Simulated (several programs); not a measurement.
## Many methods on one cell: TiS2 (P-3m1)

Measured values to be reproduced:
- volume: 19.12 Å³ an atom (from the lattice constants; a, hexagonal cell; a printed reference work on crystal structures and lattice constants of layered hexagonal compounds)

A 3-atom cell of TiS2 started from a crystallographic database, relaxed with r2SCAN+rVV10 in the unnamed code, was computed with several methods. The symmetry is P-3m1 (No. 164, trigonal); a = 3.411 Å, c = 5.741 Å in the conventional setting, 19.28 Å³ an atom. Around Ti lie 6 S at 2.42 Å; around S lie 3 Ti at 2.42 Å. No spin polarisation and no zero-point or thermal motion.

```cif
data_structure
_symmetry_space_group_name_H-M 'P-3m1'
_symmetry_Int_Tables_number 164
_cell_length_a 3.4109
_cell_length_b 3.4109
_cell_length_c 5.7407
_cell_angle_alpha 90.000
_cell_angle_beta 90.000
_cell_angle_gamma 120.000
_cell_volume 57.84
loop_
_atom_site_label
_atom_site_type_symbol
_atom_site_symmetry_multiplicity
_atom_site_Wyckoff_symbol
_atom_site_fract_x
_atom_site_fract_y
_atom_site_fract_z
_atom_site_occupancy
Ti1 Ti 1 a 0.00000 0.00000 0.00000 1
S1 S 2 d 0.33333 0.66667 0.24483 1
```

Gaps and times are for a single point on this cell; volume and bulk modulus come from each method's own relaxation or energy curve at fixed shape, which is too stiff where a cell has free coordinates or axes. Times are rough, from shared hosts (Arm Neoverse V2), and each method has its own mesh and cell size. A double dagger marks a value from a curve with shape and coordinates held. PM7 (MOPAC), GFN1-xTB (tblite), GFN2-xTB (tblite) treat a cluster of cells at its zone centre, which samples few k points: where these miss a band edge, the gap comes out too large for that reason alone. Gaps from k meshes are read at a limited set of points (mesh, symmetry points, PBE's band edges), so each method's own least gap may be somewhat smaller. xTB and the PM methods were fitted mostly to molecules, and can miss a solid's gap by electronvolts. Minimal bases can be far off for gaps. Times of the plane-wave ladder aren't listed, since it ran on unlike processors and cards. Curves at held shape can't give the bulk modulus of a layered or molecular crystal, so none is listed. d marks a direct gap, i an indirect one (no mark: not told apart), a dash a value that wasn't computed or didn't pass its checks.

```tsv
method	kind	gap (eV)	own volume (Å³/atom)	bulk modulus (GPa)	atoms computed	processor time
PBE-D3(BJ)	semilocal	–	17.95	–	3	–
r2SCAN+rVV10	semilocal	–	19.28	–	3	–
PBE-D4	semilocal	–	18.51	–	3	–
light PBE (260 eV and a coarse mesh)	light plane-wave	overlap 0.07	–	–	3	0.75 s
LDA	semilocal	overlap 0.18	–	–	3	–
PBE	semilocal	overlap 0.08	–	–	3	–
GFN1-xTB (tblite)	tight binding	0.24	18.78‡	–	cluster	–
GFN2-xTB (tblite)	tight binding	0.37	20.98‡	–	cluster	–
PBE/SZV (CP2K)	small basis	0.01	18.29‡	–	3	–
r2SCAN	semilocal	0.14 i	–	–	3	–
PBE/DZVP (CP2K)	small basis	overlap 0.10	19.49‡	–	3	–
PM7 (MOPAC)	semi-empirical	4.12	19.31‡	–	cluster	–
PBE/single zeta (GPAW)	small basis	0.14 i	–	–	3	–
PBE0	hybrid	1.25 i	–	–	3	–
HSE06	hybrid	0.61 i	–	–	3	–
```

Against HSE06 (0.61 eV) and with closed or daggered gaps left aside, the nearest gap at the points sampled is that of GFN2-xTB (tblite) (-0.24 eV) and the farthest that of PM7 (MOPAC) (+3.51 eV). HSE06 is only a yardstick of convenience, and nearness to it can be luck.

Runs without a result: PM6 (MOPAC) (single point, out of time).

With PBE the bands overlap or touch, or nearly. Semilocal functionals can close a real gap, so this doesn't show a metal; small gaps of other methods may in turn close between the points read or with spin-orbit coupling, and the solid may be a semimetal.

Comparison with experiment:
- Volume, measured 19.12 Å³ an atom: PBE-D3(BJ) -6.1 %, r2SCAN+rVV10 +0.9 %, PBE-D4 -3.2 %.
The calculations are for a static lattice; samples hold vibrations, temperature and, in optical gaps, excitons. A measured value is shown where most reports agree with it, and only for the quantities listed.
